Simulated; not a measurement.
CsCuO (started from an entry of an open crystallographic database) was relaxed with 4 functionals in a PAW code, cell and atoms free, the symmetry of the start kept (meshes: PBE 4×4×4, r2SCAN 4×4×4, PBEsol 4×4×4, LDA 4×4×4). (Simulation; spin polarisation is off.)

The PBEsol result:
Space group Cmcm (No. 63). a = 5.892 Å, b = 10.400 Å, c = 4.971 Å, α = 90.00°, β = 90.00°, γ = 90.00°
```tsv
atom	site	symmetry	x	y	z
Cs	4c	m2m	0.0000	0.8117	0.2500
Cu	4b	2/m..	0.5000	0.0000	0.5000
O	4c	m2m	0.5000	0.8732	0.2500
```

The symmetry is Cmcm (No. 63, orthorhombic); conventional cell a = 5.892 Å, b = 10.400 Å, c = 4.971 Å, 25.39 Å³ an atom. Cs has 4 O at 3.01–3.14 Å; Cu has 2 O at 1.81 Å and 2 Cu at 2.49 Å; O has 2 Cu at 1.81 Å and 4 Cs at 3.01–3.14 Å.

Q: Order the functionals by the relaxed volume, smallest first.
A. PBE
B. LDA
C. PBEsol
D. r2SCAN

A: B (23.90 Å³/atom), C (25.39 Å³/atom), D (26.11 Å³/atom), A (27.40 Å³/atom).

Q: How does the cell change with r2SCAN?

A: a = 5.962 Å, b = 10.532 Å, c = 4.989 Å; the volume differs by +2.8 % from PBEsol's. Around Cs lie 4 O at 3.05–3.18 Å; around Cu lie 2 O at 1.82 Å and 2 Cu at 2.49 Å; around O lie 2 Cu at 1.82 Å and 4 Cs at 3.05–3.18 Å.

Q: What lattice does LDA give?

A: a = 5.797 Å, b = 10.156 Å, c = 4.872 Å; the volume differs by -5.8 % from PBEsol's. Cs has 4 O at 2.96–3.06 Å; Cu has 2 O at 1.79 Å and 2 Cu at 2.44 Å; O has 2 Cu at 1.79 Å and 4 Cs at 2.96–3.06 Å.

Q: Held at the r2SCAN cell, what mean stress do LDA and PBE find, and does its sign point to their own minimum?

A: Yes. LDA -2.88 GPa, and its relaxed volume is -8.4 % from r2SCAN's; PBE +1.73 GPa, and its relaxed volume is +5.0 % from r2SCAN's. Compression counts positive, so a positive stress asks for a larger cell.

Wall times with 6 atoms in the input: LDA single point, 7.2 s; PBE band structure, 11 s; PBEsol relaxation, 29 s; PBE relaxation, 32 s; LDA relaxation, 41 s; r2SCAN relaxation, 50 s. They ran on 2 threads of AMD EPYC 7R13 (Zen 3). Launch command: `dft run input.yaml --threads 2 --pin off --max-ram 20275MiB --backend cpu --events-out ev --progress --plain --runs-dir out`. This isn't a like-for-like benchmark. The hosts were shared, so the times are rough. The program was a development build.
